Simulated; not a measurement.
A crystal relaxed with r2SCAN has space group Pnma (No. 62) and a = 5.950 Å, b = 8.250 Å, c = 5.735 Å.

```json
{"atom": "La", "site": "4c", "x": "0.9466", "y": "0.2500", "z": "0.0155"}
{"atom": "Xx", "site": "4b", "x": "0.0000", "y": "0.0000", "z": "0.5000"}
{"atom": "O", "site": "4c", "x": "0.0448", "y": "0.2500", "z": "0.6129"}
{"atom": "O", "site": "8d", "x": "0.1983", "y": "0.0597", "z": "0.1960"}
```

The r2SCAN gap is direct at Γ: 3.50 eV. HSE06 gives a direct gap of 4.31 eV at Γ. PBE gives a direct gap of 2.92 eV at Γ. Meshes: r2SCAN 4×4×4, HSE06 4×2×4, PBE 4×4×4. r2SCAN's ε∞ is 4.5, 4.4 and 4.5 along x, y and z.

Question: Which element is Xx?
A. Al
B. In
C. Tl
D. Ga

Answer: B. Xx is In: a 20-atom cell of LaInO3 (Pnma) from a materials database. Around La lie 6 O at 2.38–2.72 Å; around In lie 6 O at 2.16–2.18 Å; around O lie 2 In at 2.18 Å and 2 La at 2.38–2.50 Å; around O lie 2 In at 2.16–2.17 Å and 2 La at 2.40–2.72 Å.

No spin polarisation and no zero-point or thermal motion.

No spin-orbit coupling is included; it can move band edges with weight on the heavy atoms by tenths of an eV.

The meshes of the hybrids are coarse, so their gaps aren't converged to the digits shown.

For a response run the program warns that the ground state's bands aren't all converged, so ε∞ carries an extra error.

Time and hardware: 7 timed runs behind this (inputs of 20 atoms) took 15 s to 4.5 min of wall time each (median 49 s), on one NVIDIA H100 GPU, with 2 threads of AMD EPYC 7R13 (Zen 3). For example: r2SCAN single point, 15 s; PBE band structure, 24 s; r2SCAN relaxation, 49 s; HSE06 single point, 4.5 min. Each time covers all that its run computed. The hosts were shared, so the times are rough. The program was a development build.
